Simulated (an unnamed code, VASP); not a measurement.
**One calculation of CsI, two programs**

```
Cs I
1.0
     0.00000    3.83888    3.83888
     3.83888    0.00000    3.83888
     3.83888    3.83888    0.00000
Cs I
1 1
Direct
  0.00000 0.00000 0.00000
  0.50000 0.50000 0.50000
```

Change from the starting cell: volume scaled by 0.95, PAW files.

Alike in both runs: task electric field gradients; functional PBE; k mesh 6 × 6 × 6; occupations fermi-dirac, width 0.03 eV; no spin polarisation.

|  | VASP | unnamed code |
| --- | --- | --- |
| version | VASP 6.6.1 | unnamed code |
| potentials or method | VASP PAW PBE potentials, release 64 (Cs_sv, I) | PAW with the unnamed code's default frozen-core files, scalar-relativistic |
| plane-wave cutoff (eV) | 520 | 420 |
| valence electrons in the cell | 16 | 26 |

VASP gave:

```
gap on the k mesh at the Fermi level (eV)                      : 4.00
pressure (GPa)                                                 : 0.7
Vzz of the field gradient on the site that differs most (V/Å²) : 0.0
```

**Question.** What did the unnamed code give for the same quantities?

**Answer.** gap on the k mesh at the Fermi level (eV): 4.02; pressure (GPa): 0.7; Vzz of the field gradient on the site that differs most (V/Å²): 0.0.

The functional is the same, so the differences come from potentials, cutoffs and numerics. The two sets of potentials don't hold the same shells in valence. The unnamed code warned: «gradients_without_spin_orbit».

Caveats: spin-orbit coupling is left out, which moves the levels of the heavy elements. A k mesh can miss the band edges.
